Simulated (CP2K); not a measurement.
TlF:

```
CELL_PARAMETERS angstrom
4.07416 0.00000 0.00000
0.52241 4.04053 0.00000
-2.29829 -2.02027 2.68983
ATOMIC_POSITIONS crystal
Tl 0.00000 0.00000 0.00000
F 0.50000 0.50000 0.00000
```

Base run:

* Program: CP2K 2026.2
* Functional: optB88-vdW
* Potentials or basis: POTENTIAL_UZH Tl GTH-PBE-q13, F GTH-PBE-q7; TZVP-MOLOPT-PBE-GTH basis
* Density cutoff: 14966 eV
* k mesh: 10 × 10 × 10
* Occupations: fermi-dirac, width 0.05 eV
* Spin: no spin polarisation

Its results: band gap on the k mesh 2.02 eV, direct; pressure 1.4 GPa.

Question: The run is repeated on the same cell with these changes: functional from optB88-vdW to OLYP. What comes out?

Answer: Band gap on the k mesh 2.54 eV, direct; pressure 6.7 GPa.

Caveats: the potentials were made for another functional, which shifts forces and pressure; spin-orbit coupling is left out, which as a rule narrows the gap of such compounds by several tenths of an eV; the basis of atomic orbitals isn't converged, which shifts pressures, moduli and gaps.

A k mesh can miss the band edges.

Wall time of the runs with 2 atoms in the input: optB88-vdW single point, 91 s; OLYP single point, 95 s. They ran on one thread of Arm Neoverse V1. The times give a sense of scale, and aren't a controlled comparison. The hosts were shared with other jobs, which can slow a run.
